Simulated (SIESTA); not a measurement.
Crystal: ZrS.

```xyz
2
Lattice="0.0000 2.6250 2.6250 2.6250 0.0000 2.6250 2.6250 2.6250 0.0000" Properties=species:S:1:pos:R:3 pbc="T T T"
Zr    0.0000    0.0000    0.0000
S     2.6250    2.6250    2.6250
```

| Item | Value |
| --- | --- |
| Program | SIESTA 5.4.2 |
| Task | single point |
| Functional | PBEsol |
| Potentials or basis | PseudoDojo 0.4 standard (PBEsol files) |
| Basis | DZP (energy shift 0.003 Ry; two zetas on semicore shells) |
| Grid cutoff | 800 Ry |
| Energy shift | 0.003 Ry |
| k mesh | 9 × 9 × 9 |
| Occupations | fermi-dirac, width 0.05 eV |
| Spin | no spin polarisation |

On this cell: pressure -4.3 GPa; largest force zero by symmetry; band gap on the k mesh none (metal or under the smearing width).

The same run follows on a disturbed copy (atoms moved at random, drawn with an rms of 0.05 Å):

```xyz
2
Lattice="0.0000 2.6250 2.6250 2.6250 0.0000 2.6250 2.6250 2.6250 0.0000" Properties=species:S:1:pos:R:3 pbc="T T T"
Zr    0.0001   -0.0236    0.0543
S     2.5906    2.6158    2.6113
```

Task: What does the disturbed cell give?

Result: The energy (extrapolated to zero smearing) moves by +6.9 meV/atom; pressure -4.0 GPa; largest force 0.370 eV/Å; band gap on the k mesh none (metal or under the smearing width).

Forces on the atoms (eV/Å):
```
Zr  -0.157  0.065 -0.329
S    0.157 -0.064  0.328
```

Stress tensor (GPa, compression positive):
```
-4.21  0.03 -0.14
 0.03 -4.44  0.06
-0.14  0.06 -3.34
```

Caveats: the basis of atomic orbitals isn't converged, which shifts pressures, moduli and gaps.

Cost: of two timed runs behind this (PBEsol single point; inputs of 2 atoms), the shorter needed 2 min of wall time and the longer 2.1 min, on one thread of AMD EPYC 7571. Launch command of the longer: `siesta < ZrS.fdf > ZrS.out 2>&1`. The hosts were shared, so the times are rough.
